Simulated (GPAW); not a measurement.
Runs of GPAW 26.7.0 on CdSe. The structure is cubic, space group F-43m (No. 216). The conventional cell has a = 6.141 Å, b = 6.141 Å, c = 6.141 Å, α = 90.00°, β = 90.00°, γ = 90.00°. Cd (site symmetry -43m) has 4 Se at 2.66 Å as nearest neighbours. Se (site symmetry -43m) is surrounded by 4 Cd at 2.66 Å. Measurements of this composition are mostly on another form, of space group No. 186.

| task | level | potentials or basis | cell | k mesh | cutoff (eV) | smearing | eigensolver | band path | band points | optimizer | fmax | grid spacing | gap on the mesh (eV) | pressure (GPa) |
| --- | --- | --- | --- | --- | --- | --- | --- | --- | --- | --- | --- | --- | --- | --- |
| band structure | BLYP | PAW data sets generated in the run's folder for this functional, pw | as given | 8 × 8 × 8 | 600 | fermi-dirac 0.05 eV | davidson | GXWKGLUWLK,UX | 80 | - | - | - | 0.47 | 3.8 |
| relaxation of cell and atoms | PBE | GPAW PAW data sets (gpaw-data 1.2.1), pw | relaxed | 8 × 8 × 8 | 600 | fermi-dirac 0.05 eV | - | - | - | BFGS | 0.02 eV/Å | - | (a) | 0.0 |
| band structure | PBE | GPAW PAW data sets (gpaw-data 1.2.1), lcao:dzp | as given | 6 × 6 × 6 | - | fermi-dirac 0.05 eV | - | GXWKGLUWLK,UX | 100 | - | - | 0.2 Å | 0.57 | - |
| single point | PBE | GPAW PAW data sets (gpaw-data 1.2.1), pw | as given | 8 × 8 × 8 | 600 | gaussian 0.011 eV | - | - | - | - | - | - | (b) | 1.1 |

Alike in all rows: no spin polarisation.

Q: Estimate the missing entries.

A: (a) 0.50; (b) 0.54.

Caveats: the real-space grid changes only in steps as the cell moves (some runs); the real-space grid adds noise to forces (some runs); the basis of atomic orbitals isn't converged, which shifts pressures, moduli and gaps (some runs).

A k mesh can miss the band edges, and the runs leave out spin-orbit coupling on Cd, Se.

Wall time of the runs with 2 atoms in the input: PBE single point, 15 s; PBE band structure, 22 s; PBE cell relaxation, 45 s; BLYP band structure, 58 s. They ran on one thread of Arm Neoverse V1. Each time covers all that its run computed. The hosts were shared with other jobs.
